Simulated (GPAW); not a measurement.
A run of GPAW 26.7.0:

The input run.py:

```python
import numpy as np
from ase import Atoms
from ase.dft.bandgap import bandgap
from ase.io import write
from gpaw import GPAW, PW, setup_paths
from gpaw.response.df import DielectricFunction

setup_paths.insert(0, '.')

atoms = Atoms(['As', 'As', 'Ga', 'Ga'],
              cell=[[3.9935904432, 0.0, 0.0],
                    [-1.9967952216, 3.4585507761, 0.0],
                    [0.0, 0.0, 6.58610919]],
              scaled_positions=[[0.6666666667, 0.3333333333, 0.8740159],
                                [0.3333333333, 0.6666666667, 0.3740159],
                                [0.6666666667, 0.3333333333, 0.4999841],
                                [0.3333333333, 0.6666666667, 0.9999841]],
              pbc=True)

calc = GPAW(mode=PW(500),
            xc='PBEsol',
            kpts={'size': (6, 6, 4), 'gamma': True},
            occupations={'name': 'fermi-dirac', 'width': 0.001},
            nbands=18,
            convergence={'density': 1e-06},
            maxiter=150,
            txt='gpaw.txt')
atoms.calc = calc
energy = atoms.get_potential_energy()
calc.write('gs.gpw')
write('result.traj', atoms)
print(f'Energy: {energy:.6f} eV')
print('Fermi level:', round(calc.get_fermi_level(), 4), 'eV')
print(f'Gap: {bandgap(calc)[0]:.4f} eV, direct: {bandgap(calc, direct=True)[0]:.4f} eV')

for size in [(10, 10, 5)]:
    name = 'x'.join(str(n) for n in size)
    dense = calc.fixed_density(kpts={'size': size, 'gamma': True},
                               nbands=54, convergence={'bands': 48, 'eigenstates': 1e-7},
                               update_fermi_level=True, txt=f'dense-{name}.txt')
    dense.write(f'{name}.gpw', mode='all')
    df = DielectricFunction(f'{name}.gpw', frequencies=np.array([0.0]), hilbert=False, eta=0.001,
                            ecut=80, nbands=48, intraband=False, txt=f'df-{name}.txt')
    for xc in ['RPA']:
        for direction in ['x', 'y', 'z', [0, 1, 1], [1, 0, 1], [1, 1, 0]]:
            e0, e = df.get_macroscopic_dielectric_constant(xc=xc, direction=direction)
            print(f'{name} {xc} {direction}: {e0:.4f} without, {e:.4f} with local fields')
```

Potentials or basis: PAW data sets generated in the run's folder for this functional, pw.

Launch:

```bash
$ gpaw-setup -f PBEsol As Ga
$ OMP_NUM_THREADS=1 python run.py
```

Hardware: 1 thread of Intel(R) Xeon(R) Processor @ 2.50GHz (Skylake/Cascade Lake), with other jobs on the host.

**Question.** Estimate the wall time of this run.

**Answer.** Wall time 7.2 min on 1 thread of Intel(R) Xeon(R) Processor @ 2.50GHz (Skylake/Cascade Lake) (shared host), peak memory 0.44 GiB. Counts: scf iterations 24, plane waves 2364, bands 18, k points 24.
